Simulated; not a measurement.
Cd on a Ga site in GaP

Level of theory: DFT PBE, scalar-relativistic, plane waves, PAW. Run with 420 eV cutoff, 2×2×2 k-mesh, Gaussian smearing of 0.01 eV, collinear spin in charge 0 alone.

Host crystal, relaxed:

```yaml
crystal:
  lattice:
    - [0.00000, 2.75256, 2.75256]
    - [2.75256, 0.00000, 2.75256]
    - [2.75256, 2.75256, 0.00000]
  atoms:
    - { symbol: Ga, position: [0.00000, 0.00000, 0.00000] }
    - { symbol: P, position: [0.75000, 0.75000, 0.75000] }
```

Supercell of 16 atoms, rows in host cell vectors: 0 -2 2; 0 0 2; -2 0 2. Atoms relax at the host's cell from a start displaced at random by 0.06 Å near the defect, so other minima may exist. The cell is small, so energies carry finite-size errors of tenths of an eV. The host's Kohn–Sham gap is 1.58 eV.

Defect: Cd on a Ga site at (0.000, 0.000, 0.000) of the host cell, charge -1.

Problem. Give the relaxed supercell.

Solution.
```
Cd Ga P
1.0
     0.00000    5.50512   -5.50512
     5.50512    5.50512    0.00000
     5.50512    0.00000   -5.50512
Cd Ga P
1 7 8
Direct
  0.99780 0.00041 0.50227
  0.00194 0.49646 0.50603
  0.49413 0.00410 0.50599
  0.49425 0.49646 0.50595
  0.00200 0.00411 0.99833
  0.00211 0.49634 0.99825
  0.49432 0.00402 0.99835
  0.49814 0.50023 0.00216
  0.12717 0.12921 0.11519
  0.12171 0.62573 0.12765
  0.62362 0.12380 0.12763
  0.62371 0.62567 0.12759
  0.12701 0.12933 0.63120
  0.12711 0.61333 0.63112
  0.61080 0.12933 0.63122
  0.62357 0.62573 0.62572
```
Around the defect: 4 P at 2.46 Å. The run ended with a moment of 0.00 μB (no spin polarisation).

Cost: 3 runs of about 7.3 core-minutes in all, on Intel Xeon Processor @ 2.70GHz (shared hosts).